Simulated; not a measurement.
# AlGaN2: the cost of one run

Method: DFT PBEsol, scalar-relativistic, plane waves, PAW.

9 further runs of the same task are left out: 9 set aside as unsound or not needed.

### Step 1. The system as given

The structure is tetragonal, space group P-4m2 (No. 115). The conventional cell has a = 3.143 Å, b = 3.143 Å, c = 4.423 Å, α = 90.00°, β = 90.00°, γ = 90.00°. Around Al (site symmetry -4m2) lie 4 N at 1.90 Å. Ga (site symmetry -4m2) has 4 N at 1.95 Å as nearest neighbours. N (site symmetry 2mm) has 2 Al at 1.90 Å and 2 Ga at 1.95 Å as nearest neighbours.

Coordinates:

```xyz
4
Lattice="3.1427 0.0000 0.0000 0.0000 3.1427 0.0000 0.0000 0.0000 4.4229" Properties=species:S:1:pos:R:3 pbc="T T T"
Al    1.5713    1.5713    2.2115
Ga    0.0000    0.0000    0.0000
N     1.5713    0.0000    3.2714
N     0.0000    1.5713    1.1515
```

It goes back to an entry of the Materials Project, which need not be the stable form.

It is the result of an earlier relaxation at this level (volume 10.92 Å³/atom; gap on the mesh: 2.78 eV).

### Step 2. The grid

The energy is mapped over a normal mode and a strain (zone-centre modes of the cell shown) (x along [1 0 0], y along [0 1 0], z along [0 0 1] of the conventional cell).

First coordinate, amplitude of mode 4 (252 cm⁻¹), largest displacement in the unstrained cell: 11 values from −0.149 Å. Second coordinate, strain +e along z and -e/2 along x and y: 7 values from −7.00 %.

Nothing else is relaxed (the pattern is fixed in fractional coordinates). Energies count from the relaxed high-symmetry cell. Points are written as (first, second).

The modes come from a phonon run on the reference cell, made beforehand.

Displacement patterns for an amplitude of 1 (Å):

| atom | x1 | y1 | z1 |
| --- | --- | --- | --- |
| Al1 | 1.000 | 0.000 | 0.000 |
| Ga2 | -0.540 | 0.000 | 0.000 |
| N3 | -0.100 | 0.000 | 0.000 |
| N4 | 0.863 | 0.000 | 0.000 |

### Step 3. Point (0.000 Å, −2.33 %)

Contents of input.yaml:

```yaml
crystal:
  lattice:
    - [3.1792652699, 0.0, 0.0]
    - [0.0, 3.1792652699, 0.0]
    - [0.0, 0.0, 4.3198607998]
  atoms:
    - { symbol: Al, position: [0.5, 0.5, 0.5] }
    - { symbol: Ga, position: [0.0, 0.0, 0.0] }
    - { symbol: "N", position: [0.5, 0.0, 0.7396491362] }
    - { symbol: "N", position: [0.0, 0.5, 0.2603508638] }
basis:
  ecutwfc: 520.0
kpoints:
  mp_grid: { grid: [8, 8, 6] }
hamiltonian:
  xc: pbesol
scf:
  occupations: { method: gaussian, width: 0.05 }
output:
  forces: true
  stress: true
  eigenvalues: true
  write_density: true
  write_potential: true
  elf: true
  volumetric_format: npy
```

Run with:

```sh
dft run input.yaml --threads 1 --pin off --max-ram 2048MiB --backend cpu --events-out ev --progress --plain --runs-dir out
```

Q: Estimate wall time and peak memory on 1 thread of Arm Neoverse V2, shared host.

About 6 s, with a peak of 0.36 GiB.
